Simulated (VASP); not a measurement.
Something may be wrong with this VASP 6.6.1 calculation of Pr.

File INCAR:

```
ALGO     = Normal         # electronic algorithm
AMIX     = 2.0          
BMIX     = 1E-4         
EDIFF    = 1E-7           # SCF threshold, eV
ENCUT    = 520            # plane-wave cutoff, eV
IMIX     = 1            
ISIF     = 2              # what is computed and relaxed
ISMEAR   = 1              # smearing method
ISPIN    = 2              # spin polarisation
IVDW     = 13             # dispersion correction
LASPH    = T              # aspherical terms in the spheres
LCHARG   = F              # write CHGCAR
LDAU     = T              # DFT+U
LDAUJ    = 0.5          
LDAUL    = 3              # shell
LDAUPRINT= 1            
LDAUTYPE = 2            
LDAUU    = 6              # U, eV
LMAXMIX  = 6              # l up to which the mixer works
LMIXTAU  = T            
LORBIT   = 11             # projections on sites
LREAL    = F              # projectors in reciprocal space
LWAVE    = F              # write WAVECAR
MAGMOM   = 2              # initial moments
METAGGA  = R2SCAN         # meta-GGA
NBANDS   = 16             # bands
NELM     = 72             # most SCF steps
PREC     = Accurate       # precision mode
SIGMA    = 0.1            # smearing width, eV
VDW_A1   = 0.51559235   
VDW_A2   = 5.77342911   
VDW_S6   = 1.0          
VDW_S8   = 0.6018749
```

KPOINTS

```
k-points
0
Gamma
  9 9 9
```

The input POSCAR:

```
Pr
3.6754
   -0.573616477118      0.583712249007      0.574656091854
    0.570681558470     -0.565122979812      0.553131904010
    0.575331120422      0.566837623116     -0.556066822659
Pr
1
Direct
   -0.0025790000      0.0010260000      0.0035930000
```

The input KPOINTS_OPT:

```
path XGY,LGZ,NGM,RG
15
line-mode
reciprocal
 0.5000000000 -0.5000000000  0.0000000000  X
 0.0000000000  0.0000000000  0.0000000000  G

 0.0000000000  0.0000000000  0.0000000000  G
-0.5000000000  0.0000000000  0.5000000000  Y

 0.0000000000 -0.5000000000  0.5000000000  L
 0.0000000000  0.0000000000  0.0000000000  G

 0.0000000000  0.0000000000  0.0000000000  G
 0.0000000000  0.0000000000 -0.5000000000  Z

 0.5000000000 -0.5000000000 -0.5000000000  N
 0.0000000000  0.0000000000  0.0000000000  G

 0.0000000000  0.0000000000  0.0000000000  G
-0.5000000000  0.0000000000  0.0000000000  M

 0.0000000000 -0.5000000000  0.0000000000  R
 0.0000000000  0.0000000000  0.0000000000  G
```

Potentials or basis: VASP PAW PBE potentials, release 64 (Pr_3), 4f in core.

Command:

```sh
$ cat potpaw_PBE.64/Pr_3/POTCAR > POTCAR
$ mpirun -np 1 vasp_std > vasp.out
```

OUTCAR:

```text
AMIX = 2.0
   EDIFF = 1E-7
   ENCUT = 520
   IMIX = 1
   ISIF = 2
   ISMEAR = 1
   ISPIN = 2
   IVDW = 13
   LASPH = T
   LORBIT = 11
   LREAL = F
   METAGGA = R2SCAN
   NELM = 72
   PREC = Accurate

 ion  position               nearest neighbor table
   1  0.997  0.001  0.004-

  LATTYP: Found a triclinic cell.
 ALAT       =     3.6039936788
 B/A-ratio  =     1.6162278721
[... 231 lines left out ...]
  o =  0.0000  v =  0.0000  0.0000  0.0000  0.0000  0.0000  0.0000  0.0000  0.0000  0.0000  0.0000  0.0000  0.0000  1.0000  0.0000      0.0000  0.0000  0.0000  0.0000  0.0000  0.0000  0.0000  0.0000  0.0000  0.0000  0.0000  0.0000  0.0000  0.0000
  o =  0.0000  v =  1.0000  0.0000  0.0000  0.0000  0.0000  0.0000  0.0000  0.0000  0.0000  0.0000  0.0000  0.0000  0.0000  0.0000      0.0000  0.0000  0.0000  0.0000  0.0000  0.0000  0.0000  0.0000  0.0000  0.0000  0.0000  0.0000  0.0000  0.0000

 number of electron      11.0000000 magnetization       2.0000000

 Free energy of the ion-electron system (eV)
  ---------------------------------------------------
  ext. energy  EPLUGINS =         0.00000000
  ---------------------------------------------------
  free energy    TOTEN  =        40.93227697 eV

  energy without entropy =       40.93196211  energy(sigma->0) =       40.93217202

 number of electron      11.0000000 magnetization       2.0000000

 number of electron      11.0000000 magnetization      -6.0754226

 Free energy of the ion-electron system (eV)
  ---------------------------------------------------
  ext. energy  EPLUGINS =         0.00000000
  ---------------------------------------------------
  free energy    TOTEN  =       -32.71509703 eV

  energy without entropy =      -32.71544835  energy(sigma->0) =      -32.71521413

------------------------ aborting loop because hard stop was set ---------------------------------------

 total charge

# of ion       s       p       d       tot
------------------------------------------
    1        2.170   5.693   0.935   8.799

 magnetization (x)

# of ion       s       p       d       tot
------------------------------------------
    1        0.046   0.037   0.445   0.528
```

On the terminal:

```text
POSCAR found type information on POSCAR Pr
 POSCAR found :  1 types and       1 ions
[... 34 lines left out ...]

 soft stop encountered!  aborting job ...
```

Question: What happened, and what is wrong with the input?

Answer: The calculation hadn't finished when its time ran out. The input holds a flaw that was put in on purpose: mixing far too strong (IMIX = 1; AMIX = 2; BMIX = 0.0001).

Time and hardware: the r2SCAN+D4+U band structure behind this was stopped at its time limit after 6 min of wall time on one MPI rank of AMD EPYC 9R45 (Zen 5). The host was shared, so the time is rough.
